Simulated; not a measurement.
A run of the program is set up as follows.

input.yaml

```yaml
crystal:
  lattice:
    - [3.3385202152, 0.0, 0.0]
    - [-1.6692601076, 2.8912433174, 0.0]
    - [0.0, 0.0, 12.55107349]
  atoms:
    - { symbol: Ta, position: [0.0, 0.0, 0.75] }
    - { symbol: Ta, position: [0.0, 0.0, 0.25] }
    - { symbol: S, position: [0.3333333333, 0.6666666667, 0.37346722] }
    - { symbol: S, position: [0.6666666667, 0.3333333333, 0.87346722] }
    - { symbol: S, position: [0.6666666667, 0.3333333333, 0.62653278] }
    - { symbol: S, position: [0.3333333333, 0.6666666667, 0.12653278] }
hamiltonian:
  xc: rpbe
  pseudopotentials: { kind: paw }
  dispersion: d4
kpoints:
  mp_grid: { grid: [9, 9, 3] }
scf:
  occupations: { method: fermi_dirac, width: 0.05 }
output:
  forces: true
  stress: true
  write_density: true
  write_potential: true
  elf: true
  volumetric_format: npy
relax:
  f_tol: 0.01
  max_steps: 40
  cell: { stress_tol: 0.05 }
```

Potentials or basis: built-in PAW.

Launch:

```console
$ dft run input.yaml --threads 2 --pin off --max-ram 5120MiB --backend cpu --events-out ev --progress --plain --runs-dir out
```

Question: Estimate the relaxed cell.

Answer: a = 3.296 Å, b = 3.296 Å, c = 11.615 Å, α = 90.00°, β = 90.00°, γ = 120.00°.

Question: What does it give for the band gap on the k mesh?

Answer: None (metal or under the smearing width).

Question: What does it give for the space group after relaxing (to 0.05 Å)?

Answer: P6_3/mmc (No. 194).

Question: Estimate the relaxed volume.

Answer: 18.21 Å³/atom.

Final structure:
```
CELL_PARAMETERS angstrom
3.29590 0.00000 0.00000
-1.64795 2.85433 0.00000
0.00000 0.00000 11.61493
ATOMIC_POSITIONS crystal
Ta 0.00000 0.00000 0.75000
Ta 0.00000 0.00000 0.25000
S 0.33333 0.66667 0.38527
S 0.66667 0.33333 0.88527
S 0.66667 0.33333 0.61473
S 0.33333 0.66667 0.11473
```

Caveat: the PAW data sets come from PBE, with cores solved anew for the run's functional, which leaves a small shift of forces and pressure. Spin-orbit coupling is left out, which matters for the levels of Ta.

The RPBE+D4 cell relaxation behind this (6 atoms in its input) took 18 s of wall time on 2 threads of Intel Xeon at 2.6 GHz (Ice Lake), with a peak memory of 0.52 GiB. The host was shared, and the program was a development build.
